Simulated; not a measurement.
# Relaxing Fe2C

Computed with an electronic-structure code, DFT PBE, scalar-relativistic, plane waves, PAW. Cutoff 420 eV, Γ-centred k mesh, Gaussian smearing, collinear spin, first started from parallel moments.

The start is a database structure of Fe2C, space group Pnma (No. 62).

```yaml
crystal:
  lattice:
    - [6.17218, 0.00000, 0.00000]
    - [0.00000, 2.60310, 0.00000]
    - [0.00000, 0.00000, 6.58098]
  atoms:
    - { symbol: Fe, position: [0.82417, 0.25000, 0.02511] }
    - { symbol: Fe, position: [0.32417, 0.25000, 0.47489] }
    - { symbol: Fe, position: [0.17583, 0.75000, 0.97489] }
    - { symbol: Fe, position: [0.67583, 0.75000, 0.52511] }
    - { symbol: Fe, position: [0.50614, 0.75000, 0.17965] }
    - { symbol: Fe, position: [0.00614, 0.75000, 0.32035] }
    - { symbol: Fe, position: [0.49386, 0.25000, 0.82035] }
    - { symbol: Fe, position: [0.99386, 0.25000, 0.67965] }
    - { symbol: C, position: [0.77579, 0.75000, 0.81138] }
    - { symbol: C, position: [0.27579, 0.75000, 0.68862] }
    - { symbol: C, position: [0.22421, 0.25000, 0.18862] }
    - { symbol: C, position: [0.72421, 0.25000, 0.31138] }
```

Steps on the 6×14×6 mesh (12 atoms). 4 of 6 steps are shown, and the free energy counts from the last. Trial steps that were taken back and renewals of the plane-wave basis can be among the rows.

```
step  ΔF (meV/atom) V (Å³/atom) P (GPa) largest force component (eV/Å)
   1            2.3         8.81    -3.29                           0.100
   2            0.9         8.76    -1.76                           0.076
   3            0.0         8.70     0.28                           0.058
   6            0.0         8.72    -0.02                           0.002
```

A final relaxation ran on a 6×14×6 mesh. The relaxed crystal, Pnma (No. 62):

```cif
data_structure
_symmetry_space_group_name_H-M 'Pnma'
_symmetry_Int_Tables_number 62
_cell_length_a 6.1568
_cell_length_b 2.5840
_cell_length_c 6.5739
_cell_angle_alpha 90.000
_cell_angle_beta 90.000
_cell_angle_gamma 90.000
_cell_volume 104.58
loop_
_atom_site_label
_atom_site_type_symbol
_atom_site_symmetry_multiplicity
_atom_site_Wyckoff_symbol
_atom_site_fract_x
_atom_site_fract_y
_atom_site_fract_z
_atom_site_occupancy
Fe1 Fe 4 c 0.82307 0.25000 0.02255 1
Fe2 Fe 4 c 0.50861 0.75000 0.18039 1
C1 C 4 c 0.76901 0.75000 0.80972 1
```

```
Volume per atom          : 8.72 Å³
Density                  : 7.86 g/cm³
Energy over the elements : 0.17 eV/atom
Gap on the 6×14×6 mesh   : 0 eV (a metal)
Net moment per atom      : 0.89 μB
Largest site moment      : 1.70 μB
```

Formation energies are uncorrected and refer to the elements' standard structures at the same level.

The final run used a 6×14×6 mesh on its 12-atom cell and 0.10 eV smearing. For metals, differences of a few meV/atom aren't resolved.

A structure relaxed within its symmetry needn't be a true minimum.

Cost: 2 runs of about 22 core-minutes in all, on Intel Xeon 6975P-C (Granite Rapids) (shared hosts).